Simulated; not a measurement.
# Be2B: further runs on the relaxed cell

The task here is to estimate one member of a computed series from the others.

Method: DFT PBE, scalar-relativistic, plane waves, PAW.

## Starting point

It takes space group Fm-3m (No. 225, cubic). Conventional cell: a = 4.569 Å, b = 4.569 Å, c = 4.569 Å, α = 90.00°, β = 90.00°, γ = 90.00°. Around Be (site symmetry -43m) lie 4 B at 1.98 Å. B (site symmetry m-3m) is surrounded by 8 Be at 1.98 Å.

As a file:

```cif
data_structure
_symmetry_space_group_name_H-M 'P 1'
_symmetry_Int_Tables_number 1
_cell_length_a 3.2308
_cell_length_b 3.2308
_cell_length_c 3.2308
_cell_angle_alpha 60.000
_cell_angle_beta 60.000
_cell_angle_gamma 60.000
_cell_volume 23.85
loop_
_atom_site_label
_atom_site_type_symbol
_atom_site_fract_x
_atom_site_fract_y
_atom_site_fract_z
_atom_site_occupancy
Be1 Be 0.25000 0.25000 0.25000 1
Be2 Be 0.75000 0.75000 0.75000 1
B1 B 0.00000 0.00000 0.00000 1
```

This cell was relaxed beforehand with the same method: volume 7.95 Å³/atom, gap on the mesh none (metal).

The first run:

input.yaml reads:

```yaml
crystal:
  lattice:
    - [0.0, 2.284511977, 2.284511977]
    - [2.284511977, 0.0, 2.284511977]
    - [2.284511977, 2.284511977, 0.0]
  atoms:
    - { symbol: Be, position: [0.25, 0.25, 0.25] }
    - { symbol: Be, position: [0.75, 0.75, 0.75] }
    - { symbol: B, position: [0.0, 0.0, 0.0] }
basis:
  ecutwfc: 420
kpoints:
  mp_grid: { grid: [16, 16, 16] }
  band_path:
    path:
      - [[0.0, 0.0, 0.0], [0.5, 0.0, 0.5], [0.625, 0.25, 0.625]]
      - [[0.375, 0.375, 0.75], [0.0, 0.0, 0.0], [0.5, 0.5, 0.5], [0.5, 0.25, 0.75], [0.5, 0.0, 0.5]]
    npoints: 14
hamiltonian:
  xc: pbe
scf:
  occupations: { method: gaussian, width: 0.1 }
  n_extra_bands: 7
output:
  forces: true
  stress: true
  eigenvalues: true
  populations: true
  dos: { projected: true, de: 0.02, nscf_kmesh: { grid: [24, 24, 24] } }
  bader: true
```

Command:

```sh
> dft run input.yaml --threads 1 --pin off --max-ram 2560MiB --backend cpu --events-out ev --progress --plain --runs-dir out
```

Steps of the session up to this table: Electronic structure at the relaxed geometry; Relaxing with PBEsol; The cell under LDA; Relaxing with PBE+D3(BJ).

One table of the session follows, with a row left open; its other results are not shown here.

It belongs to the step «Relaxed cells side by side». 

```
functional  a (Å)  b (Å)  c (Å)  volume (Å³/atom)
       PBE  3.231  3.231  3.231              7.95
    PBEsol      ?      ?      ?                 ?
       LDA  3.187  3.187  3.187              7.63
PBE+D3(BJ)  3.187  3.187  3.187              7.63
```

Q: Estimate the row for PBEsol from the others.

As computed: a (Å): 3.220; b (Å): 3.220; c (Å): 3.220; volume (Å³/atom): 7.87. In the column «a (Å)» it lies between PBE+D3(BJ) (3.187) and PBE (3.231).

Caveats from the session: The projections leave out shells that the potentials don't hold, such as empty d states.

Wall-clock times with 3 atoms in the input, where recorded: PBE cell relaxation, 9.6 s; PBEsol cell relaxation, 17 s; PBE+D3(BJ) cell relaxation, 21 s; LDA cell relaxation, 23 s; PBE single point, 23 s. They ran on one thread of Intel Xeon Platinum 8488C (Sapphire Rapids), where recorded. Each time covers all that its run computed. Some hosts were shared, so the times are rough. The program was a development build.
